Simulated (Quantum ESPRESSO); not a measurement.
# BAs (F-43m): phonons against volume, part 5 of 8

Wanted: mode Grüneisen parameters of BAs and a free-energy fit over volumes.

Measurements to reproduce:
- volume expansion coefficient 11.55 1e-6/K near room temperature (given in “Basic Physical Properties of Cubic Boron Arsenide (three times its linear coefficient)”, 2019, arxiv:1911.11281)
- volume expansion coefficient 10.8 1e-6/K near room temperature (given in “Thermal expansion coefficients of high thermal conducting BAs and BP materials (three times its linear coefficient)”, 2019, arxiv:1906.04101)

Quantum ESPRESSO 7.5; DFT LDA, scalar-relativistic, plane waves, GBRV ultrasoft pseudopotentials.

So far. Step 4 (Self-consistent run): On a basis chosen for the relaxed cell the pressure is -0.050 GPa, small enough for phonons. Step 5 (Born charges and dielectric tensor): The Born charges sum to zero within 0.086 e; the rest is removed before use. Acoustic frequencies in this log differ from zero by the error of the sum rule, which ph.x does not impose.

## (6) Forces on a displaced cell

One atom (for the harmonic constants) or a pair of atoms (for the cubic ones) is moved by a few hundredths of an ångström; the forces on all atoms give a column of force constants. The threshold is tight because the forces are small.

System of this step: BAs. The cell holds 54 atoms: 27 B and 27 As. Its edges and angles: a = 10.073 Å, b = 10.073 Å, c = 10.073 Å, α = 60.0°, β = 60.0°, γ = 60.0°. It derives from BAs, repeated 3×3×3.

The input, disp-00001.in:

```
&CONTROL
  calculation = 'scf'
  prefix      = 'x'
  outdir      = './tmp'
  pseudo_dir  = './pseudo'
  tprnfor     = .true.
  disk_io     = 'none'
/
&SYSTEM
  ibrav       = 0
  nat         = 54
  ntyp        = 2
  ecutwfc     = 40.0
  ecutrho     = 240.0
  occupations = 'fixed'
  nbnd        = 110
/
&ELECTRONS
  conv_thr         = 1.0d-11
  mixing_beta      = 0.7
  electron_maxstep = 100
/
ATOMIC_SPECIES
 B      10.8100  B.upf
 As     74.9216  As.upf
CELL_PARAMETERS angstrom
     0.000000000    7.122851271    7.122851271
     7.122851271    0.000000000    7.122851271
     7.122851271    7.122851271    0.000000000
ATOMIC_POSITIONS crystal
 B      0.001985460   0.000000000   0.000000000
 B      0.333333333   0.000000000   0.000000000
 B      0.666666667   0.000000000   0.000000000
 B      0.000000000   0.333333333   0.000000000
 B      0.333333333   0.333333333   0.000000000
 B      0.666666667   0.333333333   0.000000000
 B      0.000000000   0.666666667   0.000000000
 B      0.333333333   0.666666667   0.000000000
 B      0.666666667   0.666666667   0.000000000
 B      0.000000000   0.000000000   0.333333333
 B      0.333333333   0.000000000   0.333333333
 B      0.666666667   0.000000000   0.333333333
 B      0.000000000   0.333333333   0.333333333
 B      0.333333333   0.333333333   0.333333333
 B      0.666666667   0.333333333   0.333333333
 B      0.000000000   0.666666667   0.333333333
 B      0.333333333   0.666666667   0.333333333
 B      0.666666667   0.666666667   0.333333333
 B      0.000000000   0.000000000   0.666666667
 B      0.333333333   0.000000000   0.666666667
 B      0.666666667   0.000000000   0.666666667
 B      0.000000000   0.333333333   0.666666667
 B      0.333333333   0.333333333   0.666666667
 B      0.666666667   0.333333333   0.666666667
 B      0.000000000   0.666666667   0.666666667
 B      0.333333333   0.666666667   0.666666667
 B      0.666666667   0.666666667   0.666666667
 As     0.083333333   0.083333333   0.083333333
 As     0.416666667   0.083333333   0.083333333
 As     0.750000000   0.083333333   0.083333333
 As     0.083333333   0.416666667   0.083333333
 As     0.416666667   0.416666667   0.083333333
 As     0.750000000   0.416666667   0.083333333
 As     0.083333333   0.750000000   0.083333333
 As     0.416666667   0.750000000   0.083333333
 As     0.750000000   0.750000000   0.083333333
 As     0.083333333   0.083333333   0.416666667
 As     0.416666667   0.083333333   0.416666667
 As     0.750000000   0.083333333   0.416666667
 As     0.083333333   0.416666667   0.416666667
 As     0.416666667   0.416666667   0.416666667
 As     0.750000000   0.416666667   0.416666667
 As     0.083333333   0.750000000   0.416666667
 As     0.416666667   0.750000000   0.416666667
 As     0.750000000   0.750000000   0.416666667
 As     0.083333333   0.083333333   0.750000000
 As     0.416666667   0.083333333   0.750000000
 As     0.750000000   0.083333333   0.750000000
 As     0.083333333   0.416666667   0.750000000
 As     0.416666667   0.416666667   0.750000000
 As     0.750000000   0.416666667   0.750000000
 As     0.083333333   0.750000000   0.750000000
 As     0.416666667   0.750000000   0.750000000
 As     0.750000000   0.750000000   0.750000000
K_POINTS automatic
 3 3 3 0 0 0
```

On the command line:

```bash
$ OMP_NUM_THREADS=1 mpirun -n 4 pw.x -nk 4 -in disp-00001.in > disp-00001.out
```

The log of the run:

```text
[banner, memory and clock lines left out]
Program PWSCF v.7.5

     Message from routine setup:
     using ibrav=0 with symmetry is DISCOURAGED, use correct ibrav instead

     G-vector sticks info

     bravais-lattice index     =            0
     lattice parameter (alat)  =      19.0357  a.u.
     unit-cell volume          =    4877.3983 (a.u.)^3
     number of atoms/cell      =           54
     number of atomic types    =            2
     number of electrons       =       216.00
     number of Kohn-Sham states=          110
     kinetic-energy cutoff     =      40.0000  Ry
     charge density cutoff     =     240.0000  Ry
     scf convergence threshold =      1.0E-11
     mixing beta               =       0.7000
     number of iterations used =            8  plain     mixing
     Exchange-correlation= SLA  PZ   NOGX NOGC
                           (   1   1   0   0   0   0   0)

     celldm(1)=  19.035651  celldm(2)=   0.000000  celldm(3)=   0.000000
     celldm(4)=   0.000000  celldm(5)=   0.000000  celldm(6)=   0.000000

     crystal axes: (cart. coord. in units of alat)
               a(1) = (   0.000000   0.707107   0.707107 )
               a(2) = (   0.707107   0.000000   0.707107 )
               a(3) = (   0.707107   0.707107   0.000000 )

     reciprocal axes: (cart. coord. in units 2 pi/alat)
               b(1) = ( -0.707107  0.707107  0.707107 )
               b(2) = (  0.707107 -0.707107  0.707107 )
               b(3) = (  0.707107  0.707107 -0.707107 )

     PseudoPot. # 1 for B  read from file:
     ./pseudo/B.upf
     Pseudo is Ultrasoft + core correction, Zval =  3.0
     Using radial grid of  781 points,  4 beta functions with:
                l(1) =   0
                l(2) =   0
                l(3) =   1
                l(4) =   1
     Q(r) pseudized with  8 coefficients,  rinner =    1.100   1.100   1.100

     PseudoPot. # 2 for As read from file:
     ./pseudo/As.upf
     Pseudo is Ultrasoft + core correction, Zval =  5.0
     Using radial grid of  875 points,  6 beta functions with:
                l(1) =   0
                l(2) =   0
                l(3) =   1
                l(4) =   1
                l(5) =   2
                l(6) =   2
     Q(r) pseudized with  8 coefficients,  rinner =    1.300   1.300   1.300
                                                       1.300   1.300

     atomic species   valence    mass     pseudopotential
     B                 3.00    10.81000     B ( 1.00)
     As                5.00    74.92160     As( 1.00)

      2 Sym. Ops. (no inversion) found

   Cartesian axes

     site n.     atom                  positions (alat units)
         1        B      tau(   1) = (   0.0000000   0.0014039   0.0014039  )
         2        B      tau(   2) = (   0.0000000   0.2357023   0.2357023  )
         3        B      tau(   3) = (   0.0000000   0.4714045   0.4714045  )
         4        B      tau(   4) = (   0.2357023   0.0000000   0.2357023  )
         5        B      tau(   5) = (   0.2357023   0.2357023   0.4714045  )
         6        B      tau(   6) = (   0.2357023   0.4714045   0.7071068  )
         7        B      tau(   7) = (   0.4714045   0.0000000   0.4714045  )
         8        B      tau(   8) = (   0.4714045   0.2357023   0.7071068  )
         9        B      tau(   9) = (   0.4714045   0.4714045   0.9428090  )
        10        B      tau(  10) = (   0.2357023   0.2357023   0.0000000  )
        11        B      tau(  11) = (   0.2357023   0.4714045   0.2357023  )
        12        B      tau(  12) = (   0.2357023   0.7071068   0.4714045  )
        13        B      tau(  13) = (   0.4714045   0.2357023   0.2357023  )
        14        B      tau(  14) = (   0.4714045   0.4714045   0.4714045  )
        15        B      tau(  15) = (   0.4714045   0.7071068   0.7071068  )
        16        B      tau(  16) = (   0.7071068   0.2357023   0.4714045  )
[...]
20        B      tau(  20) = (   0.4714045   0.7071068   0.2357023  )
        21        B      tau(  21) = (   0.4714045   0.9428090   0.4714045  )
        22        B      tau(  22) = (   0.7071068   0.4714045   0.2357023  )
        23        B      tau(  23) = (   0.7071068   0.7071068   0.4714045  )
        24        B      tau(  24) = (   0.7071068   0.9428090   0.7071068  )
        25        B      tau(  25) = (   0.9428090   0.4714045   0.4714045  )
        26        B      tau(  26) = (   0.9428090   0.7071068   0.7071068  )
        27        B      tau(  27) = (   0.9428090   0.9428090   0.9428090  )
        28        As     tau(  28) = (   0.1178511   0.1178511   0.1178511  )
        29        As     tau(  29) = (   0.1178511   0.3535534   0.3535534  )
        30        As     tau(  30) = (   0.1178511   0.5892557   0.5892557  )
        31        As     tau(  31) = (   0.3535534   0.1178511   0.3535534  )
        32        As     tau(  32) = (   0.3535534   0.3535534   0.5892557  )
        33        As     tau(  33) = (   0.3535534   0.5892557   0.8249579  )
        34        As     tau(  34) = (   0.5892557   0.1178511   0.5892557  )
        35        As     tau(  35) = (   0.5892557   0.3535534   0.8249579  )
        36        As     tau(  36) = (   0.5892557   0.5892557   1.0606602  )
        37        As     tau(  37) = (   0.3535534   0.3535534   0.1178511  )
        38        As     tau(  38) = (   0.3535534   0.5892557   0.3535534  )
        39        As     tau(  39) = (   0.3535534   0.8249579   0.5892557  )
        40        As     tau(  40) = (   0.5892557   0.3535534   0.3535534  )
        41        As     tau(  41) = (   0.5892557   0.5892557   0.5892557  )
        42        As     tau(  42) = (   0.5892557   0.8249579   0.8249579  )
        43        As     tau(  43) = (   0.8249579   0.3535534   0.5892557  )
[...]
47        As     tau(  47) = (   0.5892557   0.8249579   0.3535534  )
        48        As     tau(  48) = (   0.5892557   1.0606602   0.5892557  )
        49        As     tau(  49) = (   0.8249579   0.5892557   0.3535534  )
        50        As     tau(  50) = (   0.8249579   0.8249579   0.5892557  )
        51        As     tau(  51) = (   0.8249579   1.0606602   0.8249579  )
        52        As     tau(  52) = (   1.0606602   0.5892557   0.5892557  )
        53        As     tau(  53) = (   1.0606602   0.8249579   0.8249579  )
        54        As     tau(  54) = (   1.0606602   1.0606602   1.0606602  )

     number of k points=    10
                       cart. coord. in units 2pi/alat
        k(    1) = (   0.0000000   0.0000000   0.0000000), wk =   0.0740741
[...]
iteration # 11     ecut=    40.00 Ry     beta= 0.70
     Davidson diagonalization with overlap
     ethr =  5.87E-10,  avg # of iterations =  5.1

     total energy              =   -1247.19028037 Ry
     estimated scf accuracy    <       0.00000016 Ry

     iteration # 12     ecut=    40.00 Ry     beta= 0.70
     Davidson diagonalization with overlap
     ethr =  7.37E-11,  avg # of iterations =  4.0

     total energy              =   -1247.19028034 Ry
     estimated scf accuracy    <       0.00000012 Ry

     iteration # 13     ecut=    40.00 Ry     beta= 0.70
     Davidson diagonalization with overlap
     ethr =  5.38E-11,  avg # of iterations =  3.2

     total energy              =   -1247.19028037 Ry
     estimated scf accuracy    <          3.6E-09 Ry

     iteration # 14     ecut=    40.00 Ry     beta= 0.70
     Davidson diagonalization with overlap
     ethr =  1.65E-12,  avg # of iterations =  6.2

     total energy              =   -1247.19028037 Ry
     estimated scf accuracy    <          3.4E-09 Ry

     iteration # 15     ecut=    40.00 Ry     beta= 0.70
     Davidson diagonalization with overlap
     ethr =  1.57E-12,  avg # of iterations =  2.0

     total energy              =   -1247.19028037 Ry
     estimated scf accuracy    <          6.7E-10 Ry

     iteration # 16     ecut=    40.00 Ry     beta= 0.70
     Davidson diagonalization with overlap
     ethr =  3.11E-13,  avg # of iterations =  3.9

     total energy              =   -1247.19028037 Ry
     estimated scf accuracy    <          9.3E-11 Ry

     iteration # 17     ecut=    40.00 Ry     beta= 0.70
     Davidson diagonalization with overlap
     ethr =  1.00E-13,  avg # of iterations =  3.7

     total energy              =   -1247.19028037 Ry
     estimated scf accuracy    <          1.4E-11 Ry

     iteration # 18     ecut=    40.00 Ry     beta= 0.70
     Davidson diagonalization with overlap
     ethr =  1.00E-13,  avg # of iterations =  1.0

     total energy              =   -1247.19028037 Ry
     estimated scf accuracy    <          1.2E-11 Ry

     iteration # 19     ecut=    40.00 Ry     beta= 0.70
     Davidson diagonalization with overlap
     ethr =  1.00E-13,  avg # of iterations =  1.0

     End of self-consistent calculation

          k = 0.0000 0.0000 0.0000 ( 20827 PWs)   bands (ev):

    -6.9479  -5.2131  -5.2068  -5.2061  -5.2061  -5.2061  -5.2061  -5.2054
    -5.1995  -4.5869  -4.5817  -4.5817  -4.5817  -4.5817  -4.5765  -3.0980
    -3.0873  -3.0868  -3.0863  -3.0861  -3.0859  -3.0859  -3.0856  -3.0854
    -3.0849  -3.0844  -3.0739   0.7404   0.7471   0.7478   0.7483   0.7486
     0.7494   0.7494   0.7501   0.7504   0.7509   0.7516   0.7582   1.7931
     1.7964   1.7992   1.7992   1.7992   1.7992   1.8020   1.8051   2.3905
     2.3913   2.3952   2.3959   2.3964   2.3968   2.3968   2.3972   2.3976
     2.3984   2.4021   2.4030   2.6708   2.6749   2.6757   2.6758   2.6766
     2.6811   5.0878   5.0948   5.0956   5.0961   5.0964   5.0964   5.0964
     5.0964   5.0967   5.0972   5.0979   5.1046   5.5027   5.5069   5.5104
     5.5104   5.5105   5.5111   5.5111   5.5117   5.5118   5.5118   5.5154
     5.5198   7.0581   7.0732   7.0756   7.0760   7.0767   7.0768   7.0771
     7.0771   7.0772   7.0772   7.0775   7.0776   7.0783   7.0787   7.0812
     7.0966   8.6058   8.6111   8.6165   9.8187   9.8231

          k = 0.2357 0.2357-0.2357 ( 20866 PWs)   bands (ev):

    -6.7428  -6.1408  -5.3729  -5.3703  -5.3679  -5.1595  -5.1570  -5.1545
    -4.6903  -4.6877  -4.6851  -4.2286  -3.8994  -3.8966  -3.8939  -3.7350
    -3.7322  -3.7295  -3.0847  -3.0800  -3.0797  -3.0797  -3.0793  -3.0750
[...]
7.5922   7.5992   8.2400   8.2478  10.2032  10.2114

          k = 0.4714 0.0000-0.0000 ( 20831 PWs)   bands (ev):

[...]
7.6307   7.6330   7.6333   7.6354   9.7581  10.3508

          k =-0.0000-0.4714 0.4714 ( 20829 PWs)   bands (ev):

[...]
7.0038   7.2667   7.2669   8.2334  10.0915  11.0962

          k =-0.2357 0.2357 0.2357 ( 20866 PWs)   bands (ev):

[...]
7.5925   7.5965   8.2398   8.2442  10.2051  10.2073

          k = 0.2357 0.2357 0.2357 ( 20866 PWs)   bands (ev):

[...]
7.5948   7.5988   8.2434   8.2480  10.2065  10.2090

          k = 0.0000 0.4714-0.0000 ( 20831 PWs)   bands (ev):

[...]
7.6280   7.6327   7.6333   7.6403   9.7581  10.3508

          k = 0.0000-0.4714-0.4714 ( 20829 PWs)   bands (ev):

[...]
7.0038   7.2628   7.2709   8.2333  10.0916  11.0929

          k =-0.4714 0.0000-0.4714 ( 20829 PWs)   bands (ev):

[...]
7.0063   7.2630   7.2679   8.2367  10.0932  11.0909

          k = 0.4714 0.0000-0.4714 ( 20829 PWs)   bands (ev):

[...]
1.0117   1.0172   1.4353   1.4382   2.0518   2.0552   2.0574   2.0577
     2.5585   2.8680   2.8697   3.4251   3.4282   3.4293   3.4311   3.7472
     3.7777   3.7809   3.8339   3.8367   3.9746   4.0019   4.0048   4.0951
     4.0958   4.3730   4.3755   4.3770   4.3798   4.5087   4.5115   4.5624
     4.5632   4.5640   4.5715   4.5875   4.7415   4.7425   4.7440   4.7459
     5.1591   5.1634   5.2921   5.2932   5.5132   5.5175   5.6085   5.6107
     5.7919   5.7978   5.7994   5.8004   5.8074   6.2838   6.2878   6.2890
     6.2910   6.4953   6.5002   6.6728   6.9113   6.9177   6.9368   6.9430
     7.0016   7.2657   7.2708   8.2300  10.0900  11.0583

     highest occupied, lowest unoccupied level (ev):     8.6165    9.7581

!    total energy              =   -1247.19028037 Ry
     estimated scf accuracy    <          5.0E-12 Ry

     The total energy is the sum of the following terms:
     one-electron contribution =     183.43680147 Ry
     hartree contribution      =      33.24139244 Ry
     xc contribution           =    -922.44441787 Ry
     ewald contribution        =    -541.42405641 Ry

     convergence has been achieved in  19 iterations

     Forces acting on atoms (cartesian axes, Ry/au):

     atom    1 type  1   force =    -0.00036090   -0.00950144   -0.00950144
     atom    2 type  1   force =     0.00022597    0.00031350    0.00031350
     atom    3 type  1   force =    -0.00022213    0.00029849    0.00029849
     atom    4 type  1   force =     0.00004970   -0.00022150    0.00003529
     atom    5 type  1   force =    -0.00000020    0.00003096    0.00003067
     atom    6 type  1   force =    -0.00004790    0.00003081   -0.00022138
     atom    7 type  1   force =     0.00027097   -0.00044749    0.00025681
     atom    8 type  1   force =    -0.00027485    0.00025745   -0.00044380
     atom    9 type  1   force =    -0.00000025    0.00003082    0.00003083
     atom   10 type  1   force =     0.00004970    0.00003529   -0.00022150
     atom   11 type  1   force =    -0.00000020    0.00003067    0.00003096
     atom   12 type  1   force =    -0.00004790   -0.00022138    0.00003081
     atom   13 type  1   force =     0.00003482   -0.00000401   -0.00000401
     atom   14 type  1   force =    -0.00003474   -0.00000391   -0.00000391
     atom   15 type  1   force =     0.00000009    0.00002824    0.00002824
     atom   16 type  1   force =    -0.00000045   -0.00001579   -0.00001578
[...]
atom   47 type  2   force =    -0.00000160   -0.00007562   -0.00006194
     atom   48 type  2   force =     0.00000304   -0.00006168   -0.00007538
     atom   49 type  2   force =    -0.00006210   -0.00001538    0.00002013
     atom   50 type  2   force =     0.00000009   -0.00001346   -0.00001392
     atom   51 type  2   force =     0.00006204    0.00002093   -0.00001607
     atom   52 type  2   force =    -0.00008293   -0.00001353   -0.00001353
     atom   53 type  2   force =     0.00008180   -0.00001331   -0.00001331
     atom   54 type  2   force =     0.00000003   -0.00002394   -0.00002394

     Total force =     0.015878     Total SCF correction =     0.000001
     Message from routine punch:
     Nothing written, as per user request (disk_io='none')
```

Wall time 15 min (4 MPI ranks of Arm Neoverse V1, shared host).

Numbers from this step:

```
gap on the k-mesh : 1.142 eV
```

Force (size) by element, in eV/Å:

| element | atoms | mean | spread (r.m.s.) | least | largest |
| --- | --- | --- | --- | --- | --- |
| B | 27 | 0.017 | 0.065 | 0.001 | 0.346 |
| As | 27 | 0.016 | 0.038 | 0.000 | 0.151 |

The atoms with the largest values:

| atom | x, y, z (Å) | force (eV/Å) |
| --- | --- | --- |
| B1 | 0.00, 0.01, 0.01 | -0.009, -0.244, -0.244 |
| As28 | 1.19, 1.19, 1.19 | 0.068, 0.096, 0.096 |
| As30 | 1.19, 5.94, 5.94 | -0.060, 0.089, 0.089 |
| As34 | 5.94, 1.19, 5.94 | 0.001, 0.028, 0.029 |
| As46 | 5.94, 5.94, 1.19 | 0.001, 0.029, 0.028 |
| B7 | 4.75, 0.00, 4.75 | 0.007, -0.012, 0.007 |
| B19 | 4.75, 4.75, 0.00 | 0.007, 0.007, -0.012 |
| B20 | 4.75, 7.12, 2.37 | -0.007, -0.011, 0.007 |

At this level the gap is 1.14 eV on the k-mesh of the self-consistent run, which can miss the band edges.

## (7) A displaced supercell

One atom (for the harmonic constants) or a pair of atoms (for the cubic ones) is moved by a few hundredths of an ångström; the forces on all atoms give a column of force constants. The threshold is tight because the forces are small.

disp-00002.in, as its differences from disp-00001.in of step 6:

```diff
@@ -30,3 +30,3 @@
 ATOMIC_POSITIONS crystal
- B      0.001985460   0.000000000   0.000000000
+ B      0.000000000   0.000000000   0.000000000
  B      0.333333333   0.000000000   0.000000000
@@ -57,3 +57,3 @@
  B      0.666666667   0.666666667   0.666666667
- As     0.083333333   0.083333333   0.083333333
+ As     0.085318793   0.083333333   0.083333333
  As     0.416666667   0.083333333   0.083333333
```

On the command line:

```bash
$ OMP_NUM_THREADS=1 mpirun -n 4 pw.x -nk 4 -in disp-00002.in > disp-00002.out
```

The log of the run:

```text
[banner, memory and clock lines left out]
Program PWSCF v.7.5

     Message from routine setup:
     using ibrav=0 with symmetry is DISCOURAGED, use correct ibrav instead

     G-vector sticks info

     bravais-lattice index     =            0
     lattice parameter (alat)  =      19.0357  a.u.
     unit-cell volume          =    4877.3983 (a.u.)^3
     number of atoms/cell      =           54
     number of atomic types    =            2
     number of electrons       =       216.00
[...]
atom    1 type  1   force =     0.00233078    0.00347364    0.00347364
     atom    2 type  1   force =    -0.00263341    0.00371503    0.00371503
     atom    3 type  1   force =    -0.00000021    0.00005258    0.00005258
[...]
atom   53 type  2   force =    -0.00000024    0.00001748    0.00001748
     atom   54 type  2   force =    -0.00006831    0.00000329    0.00000329

     Total force =     0.017948     Total SCF correction =     0.000001
     Message from routine punch:
     Nothing written, as per user request (disk_io='none')
[key lines of the parts left out:]
!    total energy              =   -1247.19023800 Ry
convergence has been achieved in  19 iterations
```

It took 15 min on 4 MPI ranks; 60 min of CPU time.

(Part 5 of 8 ends here.)

[Logs are printed without paths, hosts, clocks, repeated set-up lines and the standing remarks that a program may print on its own settings, such as how far it seeks lower states.]

[Hosts, paths, dates, database ids (printed as entryN), source tags and the programs' standing remarks are cut or masked in the printed files.]

[A step with changed settings may run another functional than the one named; its input shows which.]

[Of the runs on displaced cells, only some may be shown.]
